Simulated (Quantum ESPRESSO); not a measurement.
# Cu (Fm-3m) in Quantum ESPRESSO: notebook

The runs below take Cu through phonon dispersion, Wannier functions, phonons and electron-phonon coupling, Hubbard U by linear response, with PBEsol, LDA, LDA+U.

Program: Quantum ESPRESSO 7.5. These are calculated values, not measurements. Logs are shortened: lines on timing, memory, paths and dates and some standing lists are left out, and cuts for length are marked.

## Step 1: Starting point

Symmetry: Fm-3m, No. 225, cubic system. Conventional cell: a = 3.615 Å, b = 3.615 Å, c = 3.615 Å, α = 90.00°, β = 90.00°, γ = 90.00°. Cu (site symmetry m-3m) is surrounded by 12 Cu at 2.56 Å.

## Step 2: Phonon dispersion, PBEsol

pw.in

```
&CONTROL
  calculation = 'scf'
  prefix = 'pwscf'
  outdir = './tmp'
  pseudo_dir = './pseudo'
  tprnfor = .true.
  tstress = .true.
  disk_io = 'low'
/
&SYSTEM
  ibrav = 0
  nat = 1
  ntyp = 1
  ecutwfc = 56
  ecutrho = 448
  nbnd = 16
  occupations = 'smearing'
  smearing = 'mv'
  degauss = 0.00999582
/
&ELECTRONS
  conv_thr = 2d-10
  electron_maxstep = 120
  mixing_beta = 0.5
/
ATOMIC_SPECIES
Cu    63.5460 cu_pbesol_v1.2.uspp.F.UPF
CELL_PARAMETERS angstrom
   0.0000000000    1.8075000000    1.8075000000
   1.8075000000    0.0000000000    1.8075000000
   1.8075000000    1.8075000000    0.0000000000
ATOMIC_POSITIONS crystal
Cu     0.0000000000    0.0000000000    0.0000000000
K_POINTS automatic
12 12 12 0 0 0
```

relax.in

```
&CONTROL
  calculation = 'vc-relax'
  prefix = 'pwscf'
  outdir = './tmp'
  pseudo_dir = './pseudo'
  tprnfor = .true.
  tstress = .true.
  disk_io = 'low'
  nstep = 40
  forc_conv_thr = 0.0001
  etot_conv_thr = 1d-06
/
&SYSTEM
  ibrav = 0
  nat = 1
  ntyp = 1
  ecutwfc = 56
  ecutrho = 448
  nbnd = 16
  occupations = 'smearing'
  smearing = 'mv'
  degauss = 0.00999582
/
&ELECTRONS
  conv_thr = 2d-10
  electron_maxstep = 120
  mixing_beta = 0.5
/
&IONS
  ion_dynamics = 'bfgs'
/
&CELL
  cell_dynamics = 'bfgs'
  press = 0
  press_conv_thr = 0.2
/
ATOMIC_SPECIES
Cu    63.5460 cu_pbesol_v1.2.uspp.F.UPF
CELL_PARAMETERS angstrom
   0.0000000000    1.8075000000    1.8075000000
   1.8075000000    0.0000000000    1.8075000000
   1.8075000000    1.8075000000    0.0000000000
ATOMIC_POSITIONS crystal
Cu     0.0000000000    0.0000000000    0.0000000000
K_POINTS automatic
12 12 12 0 0 0
```

scf2.in

```
&CONTROL
  calculation = 'scf'
  prefix = 'pwscf'
  outdir = './tmp'
  pseudo_dir = './pseudo'
  tprnfor = .true.
  tstress = .true.
  disk_io = 'low'
/
&SYSTEM
  ibrav = 0
  nat = 1
  ntyp = 1
  ecutwfc = 56
  ecutrho = 448
  nbnd = 16
  occupations = 'smearing'
  smearing = 'mv'
  degauss = 0.00999582
/
&ELECTRONS
  conv_thr = 1d-13
  electron_maxstep = 120
  mixing_beta = 0.5
  startingpot = 'file'
  startingwfc = 'file'
/
ATOMIC_SPECIES
Cu    63.5460 cu_pbesol_v1.2.uspp.F.UPF
CELL_PARAMETERS angstrom
   0.0000000000    1.7823328214    1.7823328214
   1.7823328214    0.0000000000    1.7823328214
   1.7823328214    1.7823328214    0.0000000000
ATOMIC_POSITIONS crystal
Cu     0.0000000000    0.0000000000    0.0000000000
K_POINTS automatic
12 12 12 0 0 0
```

ph.in

```
phonon_bands of Cu
&INPUTPH
  prefix = 'pwscf'
  outdir = './tmp'
  tr2_ph = 1d-18
  fildyn = 'dyn'
  niter_ph = 90
  alpha_mix(1) = 0.4
  ldisp = .true.
  nq1 = 2
  nq2 = 2
  nq3 = 2
/
```

q2r.in

```
&INPUT
  fildyn = 'dyn'
  zasr = 'crystal'
  flfrc = 'fc'
/
```

matdyn.in

```
&INPUT
  asr = 'crystal'
  flfrc = 'fc'
  flfrq = 'freq'
  q_in_cryst_coord = .true.
  flvec = ' '
/
80
 0.0000000000  0.0000000000  0.0000000000
 0.0454545455  0.0000000000  0.0454545455
 0.0909090909  0.0000000000  0.0909090909
 0.1363636364  0.0000000000  0.1363636364
 0.1818181818  0.0000000000  0.1818181818
 0.2272727273  0.0000000000  0.2272727273
 0.2727272727  0.0000000000  0.2727272727
 0.3181818182  0.0000000000  0.3181818182
 0.3636363636  0.0000000000  0.3636363636
 0.4090909091  0.0000000000  0.4090909091
 0.4545454545  0.0000000000  0.4545454545
 0.5000000000  0.0000000000  0.5000000000
 0.5000000000  0.0500000000  0.5500000000
 0.5000000000  0.1000000000  0.6000000000
 0.5000000000  0.1500000000  0.6500000000
 0.5000000000  0.2000000000  0.7000000000
 0.5000000000  0.2500000000  0.7500000000
 0.4687500000  0.2812500000  0.7500000000
 0.4375000000  0.3125000000  0.7500000000
 0.4062500000  0.3437500000  0.7500000000
 0.3750000000  0.3750000000  0.7500000000
 0.3461538462  0.3461538462  0.6923076923
 0.3173076923  0.3173076923  0.6346153846
 0.2884615385  0.2884615385  0.5769230769
 0.2596153846  0.2596153846  0.5192307692
 0.2307692308  0.2307692308  0.4615384615
 0.2019230769  0.2019230769  0.4038461538
 0.1730769231  0.1730769231  0.3461538462
 0.1442307692  0.1442307692  0.2884615385
 0.1153846154  0.1153846154  0.2307692308
 0.0865384615  0.0865384615  0.1730769231
 0.0576923077  0.0576923077  0.1153846154
 0.0288461538  0.0288461538  0.0576923077
 0.0000000000  0.0000000000  0.0000000000
 0.0454545455  0.0454545455  0.0454545455
 0.0909090909  0.0909090909  0.0909090909
 0.1363636364  0.1363636364  0.1363636364
 0.1818181818  0.1818181818  0.1818181818
 0.2272727273  0.2272727273  0.2272727273
 0.2727272727  0.2727272727  0.2727272727
 0.3181818182  0.3181818182  0.3181818182
 0.3636363636  0.3636363636  0.3636363636
 0.4090909091  0.4090909091  0.4090909091
 0.4545454545  0.4545454545  0.4545454545
 0.5000000000  0.5000000000  0.5000000000
 0.5178571429  0.4642857143  0.5178571429
 0.5357142857  0.4285714286  0.5357142857
 0.5535714286  0.3928571429  0.5535714286
 0.5714285714  0.3571428571  0.5714285714
 0.5892857143  0.3214285714  0.5892857143
 0.6071428571  0.2857142857  0.6071428571
 0.6250000000  0.2500000000  0.6250000000
 0.5937500000  0.2500000000  0.6562500000
 0.5625000000  0.2500000000  0.6875000000
 0.5312500000  0.2500000000  0.7187500000
 0.5000000000  0.2500000000  0.7500000000
 0.5000000000  0.2750000000  0.7250000000
 0.5000000000  0.3000000000  0.7000000000
 0.5000000000  0.3250000000  0.6750000000
 0.5000000000  0.3500000000  0.6500000000
 0.5000000000  0.3750000000  0.6250000000
 0.5000000000  0.4000000000  0.6000000000
 0.5000000000  0.4250000000  0.5750000000
 0.5000000000  0.4500000000  0.5500000000
 0.5000000000  0.4750000000  0.5250000000
 0.5000000000  0.5000000000  0.5000000000
 0.4861111111  0.4861111111  0.5277777778
 0.4722222222  0.4722222222  0.5555555556
 0.4583333333  0.4583333333  0.5833333333
 0.4444444444  0.4444444444  0.6111111111
 0.4305555556  0.4305555556  0.6388888889
 0.4166666667  0.4166666667  0.6666666667
 0.4027777778  0.4027777778  0.6944444444
 0.3888888889  0.3888888889  0.7222222222
 0.3750000000  0.3750000000  0.7500000000
 0.6250000000  0.2500000000  0.6250000000
 0.5937500000  0.1875000000  0.5937500000
 0.5625000000  0.1250000000  0.5625000000
 0.5312500000  0.0625000000  0.5312500000
 0.5000000000  0.0000000000  0.5000000000
```

matdyn_dos.in

```
&INPUT
  asr = 'crystal'
  flfrc = 'fc'
  dos = .true.
  fldos = 'phdos'
  nk1 = 18
  nk2 = 18
  nk3 = 18
  deltaE = 1
  flvec = ' '
  flfrq = ' '
/
```

matdyn_mesh.in

```
&INPUT
  asr = 'crystal'
  flfrc = 'fc'
  flfrq = 'mesh'
  q_in_cryst_coord = .true.
  flvec = ' '
/
1000
 0.05000000  0.05000000  0.05000000
 0.05000000  0.05000000  0.15000000
 0.05000000  0.05000000  0.25000000
[... 997 further points of the even 10 x 10 x 10 mesh, shifted by half a step ...]
```

Potentials or basis: GBRV 1.5 PBEsol.

On the command line:

```bash
$ OMP_NUM_THREADS=1 pw.x -in pw.in > pw.out
$ OMP_NUM_THREADS=1 pw.x -in relax.in > relax.out
$ OMP_NUM_THREADS=1 pw.x -in scf2.in > scf2.out
$ OMP_NUM_THREADS=1 ph.x -in ph.in > ph.out
$ OMP_NUM_THREADS=1 q2r.x -in q2r.in > q2r.out
$ OMP_NUM_THREADS=1 matdyn.x -in matdyn.in > matdyn.out
$ OMP_NUM_THREADS=1 matdyn.x -in matdyn_dos.in > matdyn_dos.out
$ OMP_NUM_THREADS=1 matdyn.x -in matdyn_mesh.in > matdyn_mesh.out
```

pw.out:

```text
This program is part of the open-source Quantum ESPRESSO suite
     for quantum simulation of materials; please cite
[... 9 lines left out ...]
     --------------------
     sticks:   dense  smooth     PW     G-vecs:    dense   smooth      PW
     Sum         721     361    121                12675     4573     893

     Using Slab Decomposition

     bravais-lattice index     =            0
     lattice parameter (alat)  =       4.8305  a.u.
     unit-cell volume          =      79.7006 (a.u.)^3
     number of atoms/cell      =            1
     number of atomic types    =            1
     number of electrons       =        19.00
     number of Kohn-Sham states=           16
     kinetic-energy cutoff     =      56.0000  Ry
     charge density cutoff     =     448.0000  Ry
     scf convergence threshold =      2.0E-10
     mixing beta               =       0.5000
     number of iterations used =            8  plain     mixing
     Exchange-correlation= SLA  PW   PSX  PSC
                           (   1   4  10   8   0   0   0)

     celldm(1)=   4.830501  celldm(2)=   0.000000  celldm(3)=   0.000000
     celldm(4)=   0.000000  celldm(5)=   0.000000  celldm(6)=   0.000000

     crystal axes: (cart. coord. in units of alat)
               a(1) = (   0.000000   0.707107   0.707107 )
               a(2) = (   0.707107   0.000000   0.707107 )
               a(3) = (   0.707107   0.707107   0.000000 )

     reciprocal axes: (cart. coord. in units 2 pi/alat)
               b(1) = ( -0.707107  0.707107  0.707107 )
               b(2) = (  0.707107 -0.707107  0.707107 )
               b(3) = (  0.707107  0.707107 -0.707107 )

     PseudoPot. # 1 for Cu read from file:
     cu_pbesol_v1.2.uspp.F.UPF
     Pseudo is Ultrasoft + core correction, Zval = 19.0
     Generated by new atomic code, or converted to UPF format
     Using radial grid of  867 points,  6 beta functions with:
                l(1) =   0
                l(2) =   0
                l(3) =   1
                l(4) =   1
                l(5) =   2
                l(6) =   2
     Q(r) pseudized with  8 coefficients,  rinner =    1.150   1.150   1.150
                                                       1.150   1.150

     atomic species   valence    mass     pseudopotential
     Cu               19.00    63.54600     Cu( 1.00)

     48 Sym. Ops., with inversion, found

   Cartesian axes

     site n.     atom                  positions (alat units)
         1        Cu     tau(   1) = (   0.0000000   0.0000000   0.0000000  )

     number of k points=    72  Marzari-Vanderbilt smearing, width (Ry)=  0.0100
                       cart. coord. in units 2pi/alat
        k(    1) = (   0.0000000   0.0000000   0.0000000), wk =   0.0011574
        k(    2) = (   0.0589256   0.0589256  -0.0589256), wk =   0.0092593
        k(    3) = (   0.1178511   0.1178511  -0.1178511), wk =   0.0092593
        k(    4) = (   0.1767767   0.1767767  -0.1767767), wk =   0.0092593
        k(    5) = (   0.2357023   0.2357023  -0.2357023), wk =   0.0092593
        k(    6) = (   0.2946278   0.2946278  -0.2946278), wk =   0.0092593
[... 64 lines left out ...]
        k(   71) = (  -0.7071068   0.2357023   0.0000000), wk =   0.0138889
        k(   72) = (  -0.7071068   0.3535534   0.0000000), wk =   0.0069444

     Dense  grid:    12675 G-vectors     FFT dimensions: (  36,  36,  36)

     Smooth grid:     4573 G-vectors     FFT dimensions: (  24,  24,  24)

     Check: negative core charge=   -0.000002

     Initial potential from superposition of free atoms

     starting charge      18.0000, renormalised to      19.0000
     Starting wfcs are   13 randomized atomic wfcs +    3 random wfcs

     Self-consistent Calculation

     iteration #  1     ecut=    56.00 Ry     beta= 0.50
     Davidson diagonalization with overlap
     ethr =  1.00E-02,  avg # of iterations =  6.0

     total energy              =    -400.78671562 Ry
     estimated scf accuracy    <       5.42782564 Ry
[... 120 lines left out ...]
     iteration # 19     ecut=    56.00 Ry     beta= 0.50
     Davidson diagonalization with overlap
     ethr =  8.38E-12,  avg # of iterations =  1.3

     End of self-consistent calculation

          k = 0.0000 0.0000 0.0000 (   537 PWs)   bands (ev):

   -96.3415 -53.8217 -53.8217 -53.8217   6.4289  12.8862  12.8862  12.8862
    13.7229  13.7229  38.4453  41.0407  41.0407  41.0407  43.5612  43.5612

          k = 0.0589 0.0589-0.0589 (   549 PWs)   bands (ev):
[... 126 lines left out ...]
   -96.3332 -53.8753 -53.8439 -53.8288   8.9427  12.4532  12.9938  13.3165
    13.4200  14.2027  30.0909  30.7571  40.5280  41.1015  42.5145  44.6926

          k = 0.3536 0.0000 0.0000 (   560 PWs)   bands (ev):

   -96.3321 -53.8743 -53.8426 -53.8426   9.2039  12.1558  13.2439  13.5576
    13.5576  14.0000  32.9070  32.9070  34.2053  34.8749  37.9054  52.8857

          k = 0.4125 0.0589-0.0589 (   564 PWs)   bands (ev):
[... 66 lines left out ...]
   -96.3227 -53.9173 -53.8752 -53.8597  11.2884  11.6448  13.6435  14.0670
    14.3608  18.7867  23.2286  24.4160  29.8160  34.7653  40.6523  54.3427

          k =-0.7071 0.0000 0.0000 (   588 PWs)   bands (ev):

   -96.3226 -53.9256 -53.8636 -53.8636  10.9933  11.4685  14.2840  14.4509
    14.4509  17.2819  22.9953  28.8551  28.8551  33.5200  36.1022  58.0099

          k = 0.2357 0.1179 0.0000 (   563 PWs)   bands (ev):

   -96.3358 -53.8580 -53.8353 -53.8287   8.0543  12.5148  13.0965  13.2113
    13.4918  13.9088  32.7337  33.3646  39.3080  39.5592  42.1655  46.3292

          k = 0.2946 0.1768-0.0589 (   564 PWs)   bands (ev):
[... 16 lines left out ...]
   -96.3261 -53.9241 -53.8523 -53.8424  11.1675  12.5775  13.0829  13.1680
    14.2714  16.6658  19.8197  32.6838  33.2139  38.3287  42.6438  46.6295

          k = 0.3536 0.1179 0.0000 (   563 PWs)   bands (ev):

   -96.3314 -53.8806 -53.8461 -53.8393   9.4756  12.1928  13.0037  13.5590
    13.6631  14.1687  30.5591  31.0615  34.7364  37.6811  39.9612  48.6326

          k = 0.4125 0.1768-0.0589 (   562 PWs)   bands (ev):
[... 66 lines left out ...]
   -96.3229 -53.9063 -53.8864 -53.8574  11.6314  11.8741  12.9933  13.8157
    14.3147  20.3870  21.7390  23.7587  29.0537  37.3006  44.8370  49.4991

          k =-0.7071 0.1179-0.0000 (   564 PWs)   bands (ev):

   -96.3226 -53.9214 -53.8678 -53.8637  11.1478  11.5640  13.9252  14.1662
    14.4512  18.1101  23.1175  27.1571  27.6746  35.6275  38.0200  54.7325

          k =-0.2357-0.4714 0.7071 (   566 PWs)   bands (ev):
[... 26 lines left out ...]
   -96.3232 -53.8984 -53.8911 -53.8577  11.8581  12.2325  12.3721  13.6684
    14.3079  19.6451  22.4918  24.6545  27.4122  41.5773  44.3459  47.4878

          k =-0.7071 0.2357 0.0000 (   560 PWs)   bands (ev):

   -96.3226 -53.9101 -53.8791 -53.8640  11.5133  11.8568  13.0740  13.8723
    14.4517  19.8594  23.5289  24.5251  25.8215  39.4979  41.9748  49.2284

          k =-0.7071 0.3536 0.0000 (   560 PWs)   bands (ev):

   -96.3226 -53.8946 -53.8946 -53.8641  11.7439  12.3598  12.3598  13.6767
    14.4519  22.0403  22.0403  24.1939  24.5953  44.0760  44.0760  45.2652

     the Fermi energy is    15.7668 ev

!    total energy              =    -403.51218408 Ry
     estimated scf accuracy    <          4.3E-11 Ry
     smearing contrib. (-TS)   =       0.00016046 Ry
     internal energy E=F+TS    =    -403.51234455 Ry

     The total energy is F=E-TS. E is the sum of the following terms:
     one-electron contribution =    -268.18104495 Ry
     hartree contribution      =     145.34421198 Ry
     xc contribution           =     -38.39063372 Ry
     ewald contribution        =    -242.28487785 Ry

     convergence has been achieved in  19 iterations

     Forces acting on atoms (cartesian axes, Ry/au):

     atom    1 type  1   force =     0.00000000    0.00000000    0.00000000

     Total force =     0.000000     Total SCF correction =     0.000000

     Computing stress (Cartesian axis) and pressure

          total   stress  (Ry/bohr**3)                   (kbar)     P=      -66.27
  -0.00045050   0.00000000   0.00000000          -66.27        0.00        0.00
   0.00000000  -0.00045050  -0.00000000            0.00      -66.27       -0.00
   0.00000000  -0.00000000  -0.00045050            0.00       -0.00      -66.27

=------------------------------------------------------------------------------=
   JOB DONE.
=------------------------------------------------------------------------------=
```

Wall time 4.4 min (1 thread of AMD EPYC 9R45 (Zen 5), shared host); peak memory 0.09 GiB.

What came out:

```yaml
Free_energy: -5490.0722 eV
Relaxed_volume: 11.32 Å³/atom
Relaxed_cell: a = 2.521 Å, b = 2.521 Å, c = 2.521 Å, α = 60.00°, β = 60.00°, γ = 60.00°
Space_group_after_relaxing_to_0.05_Å: Fm-3m (No. 225)
Pressure_after_relaxing: -0.2 GPa
Band_gap_on_the_k_mesh: none (metal or under the smearing width)
Highest_phonon_frequency: 266 cm⁻¹
Zero-point_energy: 0.033 eV/atom
```

Step by step:
```csv
step,energy change (eV),largest force (eV/Å),pressure (GPa),volume (Å³)
1,0.0000,0.0000,-6.63,11.81
2,-0.0101,0.0000,-1.40,11.42
3,-0.0105,0.0000,0.14,11.31
4,-0.0105,0.0000,0.00,11.32
```

Final structure:
```
CELL_PARAMETERS angstrom
0.00000 1.78233 1.78233
1.78233 0.00000 1.78233
1.78233 1.78233 0.00000
ATOMIC_POSITIONS crystal
Cu 0.00000 0.00000 0.00000
```

Levels at points of the mesh, in eV from the Fermi level:
```csv
k point,band 7,band 8,band 9,band 10,band 11,band 12,band 13,band 14
"(0.00, 0.00, 0.00)",-3.03,-3.03,-2.13,-2.13,23.00,25.93,25.93,25.93
"(0.00, 0.00, -0.50)",-3.07,-1.51,-1.51,-1.12,4.07,21.47,22.72,22.72
"(0.00, -0.50, -0.50)",-1.54,-1.36,-1.36,1.47,7.52,13.40,13.40,18.18
```

Phonon frequencies in cm⁻¹ (negative: imaginary):
```
              q point  frequencies
(0.000, 0.000, 0.000)        0 0 0
(0.318, 0.000, 0.318)  152 152 219
(0.500, 0.150, 0.650)  180 200 246
(0.346, 0.346, 0.692)  157 223 230
(0.144, 0.144, 0.288)   74 113 169
(0.091, 0.091, 0.091)     35 35 75
(0.409, 0.409, 0.409)  119 119 255
(0.589, 0.321, 0.589)  152 201 244
(0.500, 0.275, 0.725)  178 222 226
(0.500, 0.450, 0.550)  128 137 264
(0.431, 0.431, 0.639)  144 180 252
(0.562, 0.125, 0.562)  176 191 255
```

Phonon frequencies at the corners of the path (cm⁻¹, interpolated; i marks imaginary ones):
| point | frequencies |
| --- | --- |
| Γ | 0 0 0 |
| X | 180 180 260 |
| W | 181 224 224 |
| K | 165 214 240 |
| L | 124 124 266 |
| U | 165 214 240 |

Phonon states per cell in windows of 20 cm⁻¹ (negative: imaginary):
```
from (cm⁻¹)  total
          0   0.00
         20   0.01
         40   0.03
         60   0.06
         80   0.10
        100   0.19
        120   0.38
        140   0.44
        160   0.47
        180   0.29
        200   0.26
        220   0.34
        240   0.42
        260   0.02
```

Harmonic thermodynamics per atom at this volume (zero-point energy 32.7 meV, Debye temperature from the second moment 340 K):
```csv
T (K),free energy (meV),entropy (k_B),heat capacity Cv (k_B)
50,32.4,0.24,0.65
100,29.7,1.08,1.81
200,13.2,2.65,2.61
298.15,-14.1,3.74,2.81
500,-93.2,5.23,2.93
800,-247.8,6.62,2.97
```

Caveat: the q mesh is small, so phonon branches between its points and thermal values are rough.

(Part 1 of 4 ends here.)
